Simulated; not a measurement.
Crystal: Nb2O5.

```xyz
7
Lattice="3.0911 -2.6263 0.0000 3.0911 2.6263 0.0000 -2.8002 0.0000 5.1307" Properties=species:S:1:pos:R:3 pbc="T T T"
Nb    0.3465    0.2069    1.5139
Nb    3.0355    0.2069    3.6169
O     2.5758    1.1251    1.8149
O     4.9876    0.3203    0.1850
O    -1.6056    0.3203    4.9458
O     0.8062    1.1251    3.3158
O     1.6910   -1.1406    2.5654
```

The cell comes from a database or a generator and needn't be the stable form of this composition.

```yaml
Program: an electronic-structure code
Task: relaxation of cell and atoms
Functional: revPBE
Dispersion: D4
Potentials_or_basis: built-in PAW
Cutoff: "420 eV (not typed: the program's choice for these potentials)"
k_mesh: 7 × 7 × 5
Occupations: fermi-dirac, width 0.05 eV
Spin: no spin polarisation
```

At the start: volume 11.90 Å³/atom.

Task: Where does the relaxation end?

Result: It ends after 14 steps and the volume is 11.27 Å³/atom (-5.3 %); space group C2 (No. 5, to 0.05 Å).

Step by step:
```tsv
step	energy change (eV)	largest force (eV/Å)	volume (Å³)
1	0.0000	0.6476	83.30
2	-0.0984	0.3077	79.06
3	-0.1048	0.1712	79.66
4	-0.1063	0.0347	79.67
5	-0.1072	0.0373	79.51
6	-0.1075	0.0099	79.50
7	-0.1076	0.0046	79.47
8	-0.0958	0.0046	79.47
9	-0.0980	0.0100	79.06
10	-0.0983	0.0055	79.01
11	-0.0985	0.0038	78.95
12	-0.0966	0.0038	78.95
13	-0.0969	0.0002	78.88
14	-0.0965	0.0002	78.88
```

Final structure:
```
Nb O
1.0
     3.02753   -2.56496    0.02286
     3.02753    2.56496    0.02286
    -2.70463    0.00000    5.05830
Nb O
2 5
Direct
  0.14855 0.23084 0.29313
  0.76916 0.85145 0.70687
  0.36508 0.78749 0.35029
  0.75899 0.88655 0.03886
  0.11345 0.24101 0.96114
  0.21251 0.63492 0.64971
  0.72027 0.27973 0.50000
```

Caveat: the plane-wave basis is chosen anew once the cell has moved, so the energies of steps on either side of that aren't comparable; the pressure holds a Pulay correction of +0.7 GPa for the finite cutoff; the PAW data sets come from PBE, with cores solved anew for the run's functional, which leaves a small shift of forces and pressure.

The revPBE+D4 cell relaxation behind this (7 atoms in its input) took 44 s on 4 threads of Intel Xeon 6975P-C (Granite Rapids), with a peak memory of 0.51 GiB. Command: `dft run input.yaml --threads 4 --pin off --max-ram 11264MiB --backend cpu --events-out ev --progress --plain --runs-dir out`. The host was shared with other jobs. The program was a development build.
